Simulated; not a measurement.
F vacancy in LaOF, calculated

Level of theory: PBEsol, collinear spin, scalar-relativistic; plane waves to 420 eV (PAW set soft_2), k-mesh 2×2×2.

The relaxed host crystal (Kohn–Sham gap 4.21 eV over the whole zone):

```
CELL_PARAMETERS angstrom
2.00676 1.15860 6.68933
-2.00676 1.15860 6.68933
0.00000 -2.31720 6.68933
ATOMIC_POSITIONS crystal
La 0.24175 0.24175 0.24175
La 0.75825 0.75825 0.75825
O 0.12312 0.12312 0.12312
O 0.87688 0.87688 0.87688
F 0.37103 0.37103 0.37103
F 0.62897 0.62897 0.62897
```

Supercell of 24 atoms, rows of the matrix [[2,0,-2],[0,2,-2],[1,1,-1]] times the cell vectors; F vacancy at (0.371, 0.371, 0.371) in fractions of the cell above. Atoms are relaxed at the host's cell; charged cells sit in a uniform background. The cell loses 1 of its 8 F, so this is a heavily defective crystal.

Question: How does the lattice relax around the defect, and where do the electrons go?

Answer: Distances from the empty F site (Å), by shell of the perfect crystal:

```csv
shell,perfect crystal,charge +1,charge 0
4 La,2.57 (2.56 to 2.59),2.62,2.57 (2.56 to 2.60)
3 F,2.77,2.60,2.74
3 O,2.88,2.79,2.87
```

| charge | moment of the cell (μB) | gap of the cell on the mesh (eV) | carriers |
| --- | --- | --- | --- |
| +1 | 0.00 | 3.76 | none in the bands |
| 0 | 1.00 | 0.66 | none in the bands |

On this mesh the host's own supercell has a gap of 4.58 eV.

Formation energy of the neutral defect: 6.33 eV, taking atoms from and to the elements' standard states (no corrections for gases), so it belongs to those chemical potentials alone.

Caveats: at charge +1: net starting moment lost; semilocal functionals make gaps too small, which shifts levels too; small supercell, so energies and levels can be off by tenths of an eV; the atoms kept the symmetry of the start, so a distorted state could lie lower.

Removing fluoride as an ion leaves a site with an effective positive charge: the La neighbours move outward, from 2.57 to 2.62 Å, while the surrounding anions move inward. Fluoride shifts more than oxide, probably because it is closer to the vacancy and less strongly held by La. In the neutral cell the extra electron almost cancels this relaxation, which suggests that it stays near the vacancy and screens its charge.

Together with the moment of 1.00 μB and the absence of band carriers, this points to an F-centre-like state, held in the cavity by the Madelung potential and probably mixed with La 5d and 6s character. Without a spin density, the split between cavity and cation remains open.

The 0.66 eV gap of the neutral cell is a Kohn–Sham spacing, not a donor ionisation energy. The high formation energy reflects the strength of La–F bonding and a fluorine-rich reference; fluorine-poor conditions would lower it, so it doesn't by itself show that vacancies are rare.

Timing: 6 of the runs behind this took 2.9 to 58 s of wall time each (median 28 s), on 8 threads of Intel Xeon at 2.7 GHz. Of these: PBEsol single point (24 atoms), 2.9 s; PBEsol cell relaxation (6 atoms), 24 s; PBEsol relaxation (2 runs, 23 atoms), 31 to 57 s each; PBEsol phonon run, 58 s. Launch command: `dft run input.yaml --threads 8 --pin off --max-ram 14336MiB --backend cpu --events-out ev --progress --plain --runs-dir out`. This isn't a like-for-like benchmark. The machines were shared, and the program was a development build.
